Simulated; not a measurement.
The system is N.

```
CELL_PARAMETERS angstrom
5.81510 0.00000 0.00000
0.00000 5.81510 0.00000
0.00000 0.00000 5.81510
ATOMIC_POSITIONS crystal
N 0.04586 0.45414 0.54586
N 0.45414 0.54586 0.04586
N 0.54586 0.04586 0.45414
N 0.95414 0.95414 0.95414
N 0.93610 0.56390 0.43610
N 0.56390 0.43610 0.93610
N 0.43610 0.93610 0.56390
N 0.06390 0.06390 0.06390
```

```yaml
Program: an electronic-structure code
Task: relaxation of cell and atoms
Functional: LDA
Potentials_or_basis: built-in PAW
Cutoff: "420 eV (not typed: the program's choice for these potentials)"
k_mesh: 5 × 5 × 5
Occupations: fermi-dirac, width 0.05 eV
Spin: no spin polarisation
```

At the start: volume 24.58 Å³/atom.

Q: Where does the relaxation end?

A: It ends after 17 steps and the volume is 17.84 Å³/atom (-27.4 %); space group Pa-3 (No. 205, to 0.05 Å).

The path:
| step | energy change (eV) | largest force (eV/Å) | volume (Å³) |
| --- | --- | --- | --- |
| 1 | 0.0000 | 1.6916 | 196.64 |
| 2 | -0.1027 | 0.1743 | 185.78 |
| 3 | -0.1457 | 0.2844 | 176.85 |
| 4 | -0.1709 | 0.0118 | 171.26 |
| 5 | -0.1898 | 0.0026 | 166.45 |
| 6 | -0.1960 | 0.0092 | 164.76 |
| 7 | -0.1472 | 0.0058 | 164.76 |
| 8 | -0.2298 | 0.4352 | 140.71 |
| 9 | -0.2285 | 0.0059 | 145.78 |
| 10 | -0.2229 | 0.0206 | 148.41 |
| 11 | -0.2199 | 0.0016 | 149.47 |
| 12 | -0.1840 | 0.0027 | 149.47 |
| 13 | -0.2101 | 0.0290 | 143.01 |
| 14 | -0.2067 | 0.0010 | 144.15 |
| 15 | -0.1880 | 0.0016 | 144.15 |
| 16 | -0.1939 | 0.0016 | 142.74 |
| 17 | -0.1886 | 0.0022 | 142.74 |

Final structure:
```
CELL_PARAMETERS angstrom
5.22611 0.00000 0.00000
0.00000 5.22611 0.00000
0.00000 0.00000 5.22611
ATOMIC_POSITIONS crystal
N 0.06056 0.43944 0.56056
N 0.43944 0.56056 0.06056
N 0.56056 0.06056 0.43944
N 0.93944 0.93944 0.93944
N 0.93980 0.56020 0.43980
N 0.56020 0.43980 0.93980
N 0.43980 0.93980 0.56020
N 0.06020 0.06020 0.06020
```

Caveat: the volume moved by over 15 %; the plane-wave basis is chosen anew once the cell has moved, so the energies of steps on either side of that aren't comparable; the pressure holds a Pulay correction of +0.7 GPa for the finite cutoff; the PAW data sets come from PBE, with cores solved anew for the run's functional, which leaves a small shift of forces and pressure.

Timing: the LDA cell relaxation behind this (8 atoms in its input) took 36 s of wall time on 4 threads of Intel Xeon at 2.5 GHz (Skylake/Cascade Lake), with a peak memory of 0.47 GiB. The command was `dft run input.yaml --threads 4 --pin off --max-ram 11264MiB --backend cpu --events-out ev --progress --plain --runs-dir out`. The host was shared, and the program was a development build.
